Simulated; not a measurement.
# Compressing NbRu: a fit and a missing row

NbRu, Pm-3m, a = 3.173 Å. The structure is a COD entry; whether it is the stable form wasn't checked. The program: PBE, PAW, 420 eV, Γ-centred 14×14×14 mesh on 2 atoms, Gaussian smearing 0.10 eV; no spin polarisation. Symmetry fixes shape and atoms, so the cell is only scaled; pressure is positive in compression.

| V (Å³/atom) | P (GPa) |
| --- | --- |
| 14.060 | 39.18 |
| 14.540 | ? |
| 15.019 | 16.48 |
| 15.498 | 7.58 |
| 15.978 | 0.00 |
| 16.457 | -6.45 |
| 16.936 | -11.95 |
| 17.575 | -18.02 |

**Question.** Take V0 = 15.978 Å³/atom, fit the third-order Birch–Murnaghan form to the other rows, and predict the missing pressure.

**Answer.** With the Eulerian strain f = ½[(V0/V)^(2/3) − 1] and y = P/[3f(1 + 2f)^(5/2)], the form is the line y = B0 + 1.5 B0 (B0′ − 4) f. Rows (f, y): 0.04450, 237.1; 0.02106, 235.3; 0.01027, 233.8; -0.00975, 231.6; -0.01904, 230.5; -0.03077, 228.8. Means f = 0.002712, y = 232.85; Σ(Δf)² = 0.003890, ΣΔfΔy = 0.4320; the slope is their ratio. y = 232.5 + 111.1 f GPa, so B0 = 232.5 GPa and B0′ = 4 + 2 × (111.1)/(3 × 232.5) = 4.32. At V = 14.540, f = 0.03245, y = 236.11 and P = 26.90 GPa. The run gave 26.93 GPa, so the fit is 0.03 GPa too low, within twice the rms miss on the fitted rows (0.03 GPa).

Wall times with 2 atoms in the input, where recorded: PBE single point (7 runs), 3.6 to 5.1 s each; PBE cell relaxation, 22 s. They ran on one thread of Arm Neoverse V1. Launch command: `dft run input.yaml --threads 1 --pin off --max-ram 2560MiB --backend cpu --events-out ev --progress --plain --runs-dir out`. This isn't a like-for-like benchmark. The hosts were shared, and the program was a development build.
